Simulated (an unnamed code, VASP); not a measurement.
Two plane-wave programs on HfS2

File INCAR:

```
PREC = Accurate
ENCUT = 520
EDIFF = 1E-7
ISMEAR = -1
SIGMA = 0.05
LREAL = False
LASPH = True
NELM = 60
ALGO = Fast
ISIF = 2
LWAVE = False
LCHARG = False
LMAXMIX = 4
GGA = PS
```

The input KPOINTS:

```
Automatic mesh
0
Gamma
  8 8 5
```

The input POSCAR:

```
HfS2
1.0
    3.6396641800      0.0000000000      0.0000000000
   -1.8198320900      3.1520416411      0.0000000000
    0.0000000000      0.0000000000      6.0555624700
Hf S
1 2
Direct
    0.0000000000      0.0000000000      0.0000000000
    0.3333333333      0.6666666667      0.2360479500
    0.6666666667      0.3333333333      0.7639520500
```

The input KPOINTS_OPT:

```
path GMKGALHA,LM,KH
20
line-mode
reciprocal
 0.0000000000  0.0000000000  0.0000000000  G
 0.5000000000  0.0000000000  0.0000000000  M

 0.5000000000  0.0000000000  0.0000000000  M
 0.3333333333  0.3333333333  0.0000000000  K

 0.3333333333  0.3333333333  0.0000000000  K
 0.0000000000  0.0000000000  0.0000000000  G

 0.0000000000  0.0000000000  0.0000000000  G
 0.0000000000  0.0000000000  0.5000000000  A

 0.0000000000  0.0000000000  0.5000000000  A
 0.5000000000  0.0000000000  0.5000000000  L

 0.5000000000  0.0000000000  0.5000000000  L
 0.3333333333  0.3333333333  0.5000000000  H

 0.3333333333  0.3333333333  0.5000000000  H
 0.0000000000  0.0000000000  0.5000000000  A

 0.5000000000  0.0000000000  0.5000000000  L
 0.5000000000  0.0000000000  0.0000000000  M

 0.3333333333  0.3333333333  0.0000000000  K
 0.3333333333  0.3333333333  0.5000000000  H
```

The input input.yaml:

```yaml
crystal:
  lattice:
    - [3.63966418, 0.0, 0.0]
    - [-1.81983209, 3.1520416411, 0.0]
    - [0.0, 0.0, 6.05556247]
  atoms:
    - { symbol: Hf, position: [0.0, 0.0, 0.0] }
    - { symbol: S, position: [0.3333333333, 0.6666666667, 0.23604795] }
    - { symbol: S, position: [0.6666666667, 0.3333333333, 0.76395205] }
hamiltonian:
  xc: pbesol
  pseudopotentials: { kind: paw }
kpoints:
  mp_grid: { grid: [8, 8, 5] }
  band_path:
    path:
      - [[0.0, 0.0, 0.0], [0.5, 0.0, 0.0], [0.3333333333, 0.3333333333, 0.0], [0.0, 0.0, 0.0], [0.0, 0.0, 0.5], [0.5, 0.0, 0.5], [0.3333333333, 0.3333333333, 0.5], [0.0, 0.0, 0.5]]
      - [[0.5, 0.0, 0.5], [0.5, 0.0, 0.0]]
      - [[0.3333333333, 0.3333333333, 0.0], [0.3333333333, 0.3333333333, 0.5]]
    npoints: 14
scf:
  occupations: { method: fermi_dirac, width: 0.05 }
  n_extra_bands: 7
output:
  forces: true
  stress: true
  eigenvalues: true
  fatbands: false
  write_density: true
  write_potential: true
  elf: true
  volumetric_format: npy
```

The cell is a database's computed one.

Alike in both runs: task band structure; functional PBEsol; k mesh 8 × 8 × 5; occupations fermi-dirac, width 0.05 eV; no spin polarisation.

|  | VASP | unnamed code |
| --- | --- | --- |
| version | VASP 6.6.1 | unnamed code |
| potentials or method | VASP PAW PBE potentials, release 64 (Hf_pv, S) | unnamed-code PAW |
| plane-wave cutoff (eV) | 520 | 420 |
| valence electrons in the cell | 22 | 38 |

VASP gave:

| Quantity | Value |
| --- | --- |
| gap on the k mesh at the Fermi level (eV) | 1.13 |
| least direct gap on the mesh (eV) | 1.85 |
| gap along the band path (eV) | 1.11 |
| pressure (GPa) | -1.9 |
| largest component of the traceless stress (GPa) | 1.20 |
| rms of the force components (eV/Å) | 0.032 |

Problem. What did the unnamed code give for the same quantities?

Solution. gap on the k mesh at the Fermi level (eV): 1.11; least direct gap on the mesh (eV): 1.83; gap along the band path (eV): 1.09; pressure (GPa): -1.5; largest component of the traceless stress (GPa): 1.12; rms of the force components (eV/Å): 0.006.

Atom by atom the forces differ by 0.025 eV/Å (rms over components). With one functional, cell and mesh, what is left measures potentials, basis and numerics. The two sets of potentials don't hold the same shells in valence.

Caveats: spin-orbit coupling is left out, which moves the levels of the heavy elements; this functional lacks dispersion, which binds the layers, so the pressure and a relaxed spacing across them are unreliable; the PAW data sets were made with another functional, which shifts forces and pressure a little (VASP); the PAW data sets come from PBE, with cores solved anew for the run's functional, which leaves a small shift of forces and pressure (unnamed code).

Run times:

|  | VASP | unnamed code |
| --- | --- | --- |
| wall time | not given | 8.9 s |
| run on | 1 core | 2 threads |
| processor | Intel Xeon Platinum 8488C (Sapphire Rapids) | Intel Xeon at 2.5 GHz (Skylake/Cascade Lake) |
| launch command | `mpirun -np 1 vasp_std > vasp.out` | `dft run input.yaml --threads 2 --pin off --max-ram 5632MiB --backend cpu --events-out ev --progress --plain --runs-dir out` |

Each run was timed once on a host shared with other jobs, which can slow it. A time includes anything else that the run computed. The unnamed code was a development build.
